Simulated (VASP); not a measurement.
Wanted: the native input for a VASP 6.6.1 run.

| Quantity | Value |
| --- | --- |
| Task | single point |
| Functional | PBEsol |
| Potentials or basis | VASP PAW PBE potentials, release 64 (Cu, O) |
| Cutoff | 520 eV |
| k mesh | 10 × 10 × 5 |
| Occupations | fermi-dirac, width 0.05 eV |
| Spin | no spin polarisation |
| Ladder | free |
| Further INCAR settings | ALGO = Normal; EDIFF = 1e-07; NBANDS = 25 |

The structure of CuO (Tenorite) lies in POSCAR:

```
CuO
1.0
    2.3446500000     -1.7134000000      0.0000000000
    2.3446500000      1.7134000000      0.0000000000
   -0.8605543552      0.0000000000      5.0594363927
Cu O
2 2
Direct
    0.4968000000      0.0032000000      0.5000000000
    0.0032000000      0.4968000000      0.0000000000
    0.4056000000      0.5714000000      0.7537000000
    0.5714000000      0.4056000000      0.2537000000
```

The input as run:

INCAR

```
SYSTEM = CuO
ALGO     = Normal         ! electronic algorithm
EDIFF    = 1E-7           ! SCF threshold, eV
ENCUT    = 520            ! plane-wave cutoff, eV
GGA      = PS             ! functional
ISIF     = 2              ! what is computed and relaxed
ISMEAR   = -1             ! smearing method
LASPH    = .TRUE.         ! aspherical terms in the spheres
LCHARG   = .TRUE.         ! write CHGCAR
LELF     = .TRUE.         ! ELF
LREAL    = .FALSE.        ! projectors in reciprocal space
LVHAR    = .TRUE.       
LWAVE    = .FALSE.        ! write WAVECAR
NBANDS   = 25             ! bands
NELM     = 100            ! most SCF steps
PREC     = Accurate       ! precision mode
SIGMA    = 0.05           ! smearing width, eV
```

KPOINTS

```
k-points
0
G
  10 10 5
  0 0 0
```

Potentials or basis: VASP PAW PBE potentials, release 64 (Cu, O).

Run with:

```bash
$ cat potpaw_PBE.64/Cu/POTCAR potpaw_PBE.64/O/POTCAR > POTCAR
$ mpirun -np 1 vasp_std > vasp.out
```

It gave:

```
Pressure               : -2.0 GPa
Largest force          : 0.756 eV/Å
Band gap on the k mesh : none (metal or under the smearing width)
```

Caveat: the PAW data sets were made with another functional, which shifts forces and pressure a little; the run has no spin polarisation; semilocal functionals often make such compounds metallic where correlation or magnetic order opens a gap, which also shifts bond lengths.

Wall time 60 s on 1 thread of Intel(R) Xeon(R) 6975P-C (Granite Rapids), on a shared host, peak memory 0.24 GiB.
